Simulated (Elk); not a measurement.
# S L2,3-edge absorption of BeS

```
Be S
1.0
     0.00000    2.43515    2.43515
     2.43515    0.00000    2.43515
     2.43515    2.43515    0.00000
Be S
1 1
Direct
  0.00000 0.00000 0.00000
  0.25000 0.25000 0.25000
```

Atoms are numbered in the order listed.

The cell is the one relaxed in the Materials Project (mp-422), not relaxed further here; entries there can be hypothetical.

The calculation used Elk 11.2.3 with local patches, DFT, PBE, all-electron APW+lo, Dirac cores, scalar-relativistic bands with second-variational spin-orbit coupling.

Settings: a Γ-centred 10×10×10 k mesh, Fermi–Dirac smearing of 0.272 eV, R·Kmax = 8 on the mean sphere radius, lmax = 10, no spin polarisation; Elk's stock basis has no local orbital for empty d or f shells, so empty levels can lie too high; no run of a second program bears this one out, and levels, gaps and moments can depend on Elk's basis and start; second-variational spin–orbit splittings of p shells run somewhat low.

The S 2p shell is put among the bands by a local orbital, and Im ε is summed over dipole transitions between independent particles: no core hole and no many-body shifts, Lorentzian width 0.27 eV, then smoothed by a Gaussian of σ = 0.45 eV. The mean is that of the xx, yy and zz components. Energies count from the threshold (the core level to the lowest empty state), 152 eV on the Kohn–Sham scale; measured edges lie higher. Transitions from the deeper spin–orbit partner start 1.3 eV higher, and overlap the range shown. Heights depend on the basis. Peak positions grow less certain, by 1 to 2 eV, past some 12 eV over an onset, and fine ripples come from the finite k mesh.

Q: Where do the distinct peaks (prominence of 5 units or more within the range shown) of the orientation-averaged spectrum lie (height, with the largest as 100)?

A: 3.7 eV (100), 12.9 eV (65).

Q: Tabulate the spectrum, scaled to 100 at the maximum of the mean.

A: 
```json
{"E − threshold (eV)": "-1.5", "mean": "3"}
{"E − threshold (eV)": "-1.0", "mean": "4"}
{"E − threshold (eV)": "-0.5", "mean": "5"}
{"E − threshold (eV)": "0.0", "mean": "8"}
{"E − threshold (eV)": "0.4", "mean": "13"}
{"E − threshold (eV)": "0.9", "mean": "20"}
{"E − threshold (eV)": "1.4", "mean": "32"}
{"E − threshold (eV)": "1.9", "mean": "49"}
{"E − threshold (eV)": "2.3", "mean": "69"}
{"E − threshold (eV)": "2.8", "mean": "85"}
{"E − threshold (eV)": "3.3", "mean": "95"}
{"E − threshold (eV)": "3.7", "mean": "100"}
{"E − threshold (eV)": "4.2", "mean": "97"}
{"E − threshold (eV)": "4.7", "mean": "92"}
{"E − threshold (eV)": "5.2", "mean": "85"}
{"E − threshold (eV)": "5.6", "mean": "74"}
{"E − threshold (eV)": "6.1", "mean": "68"}
{"E − threshold (eV)": "6.6", "mean": "65"}
{"E − threshold (eV)": "7.1", "mean": "59"}
{"E − threshold (eV)": "7.5", "mean": "54"}
{"E − threshold (eV)": "8.0", "mean": "55"}
{"E − threshold (eV)": "8.5", "mean": "57"}
{"E − threshold (eV)": "9.0", "mean": "55"}
{"E − threshold (eV)": "9.4", "mean": "53"}
{"E − threshold (eV)": "9.9", "mean": "53"}
{"E − threshold (eV)": "10.4", "mean": "54"}
{"E − threshold (eV)": "10.9", "mean": "52"}
{"E − threshold (eV)": "11.3", "mean": "52"}
{"E − threshold (eV)": "11.8", "mean": "55"}
{"E − threshold (eV)": "12.3", "mean": "61"}
{"E − threshold (eV)": "12.8", "mean": "65"}
{"E − threshold (eV)": "13.2", "mean": "65"}
{"E − threshold (eV)": "13.7", "mean": "65"}
{"E − threshold (eV)": "14.2", "mean": "61"}
{"E − threshold (eV)": "14.7", "mean": "54"}
{"E − threshold (eV)": "15.1", "mean": "47"}
{"E − threshold (eV)": "15.6", "mean": "43"}
{"E − threshold (eV)": "16.1", "mean": "43"}
{"E − threshold (eV)": "16.6", "mean": "44"}
{"E − threshold (eV)": "17.0", "mean": "44"}
{"E − threshold (eV)": "17.5", "mean": "44"}
{"E − threshold (eV)": "18.0", "mean": "46"}
```

Run time: the Elk run behind this (2 atoms in its input) took 2.9 min (wall time) on one thread (processor not recorded).
